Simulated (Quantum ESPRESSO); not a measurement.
The system is InAs.

```
CELL_PARAMETERS angstrom
4.31140 0.00000 0.00000
-2.15570 3.73378 0.00000
0.00000 0.00000 7.08879
ATOMIC_POSITIONS crystal
In 0.33333 0.66667 0.00059
In 0.66667 0.33333 0.50059
As 0.33333 0.66667 0.37491
As 0.66667 0.33333 0.87491
```

Measurements of this composition are mostly on another form, of space group No. 216.

Base run:

```yaml
Program: Quantum ESPRESSO 7.5
Functional: PBE
Potentials_or_basis: SSSP 1.3 efficiency PBE
Cutoff: 748 eV
Density_cutoff: 5987 eV
k_mesh: 7 × 7 × 4
Occupations: fermi-dirac, width 0.05 eV
Spin: no spin polarisation
```

Its results: band gap on the k mesh none (metal or under the smearing width); pressure 2.0 GPa.

The run is repeated on the same cell with these changes: functional from PBE to LDA; potentials or basis from SSSP 1.3 efficiency PBE to PseudoDojo 0.4.1 SR LDA stringent; cutoff from 748 eV to 1361 eV; density cutoff from 5987 eV to 5442 eV; valence electrons from 36 to 88. What comes out?

Band gap on the k mesh none (metal or under the smearing width); pressure -2.4 GPa.

Caveats: this crystal is a semiconductor, whose small gap the functional closes, so the metal is an error of the method; some levels on the path didn't converge (some runs); levels on the path don't meet those of the self-consistent run (some runs).

Wall time of the runs with 4 atoms in the input: PBE single point, 91 s on one thread of Intel Xeon at 2.7 GHz; LDA band structure, 14 min on one thread of Arm Neoverse V1. Each time covers all that its run computed. The hosts were shared, so the times are rough.
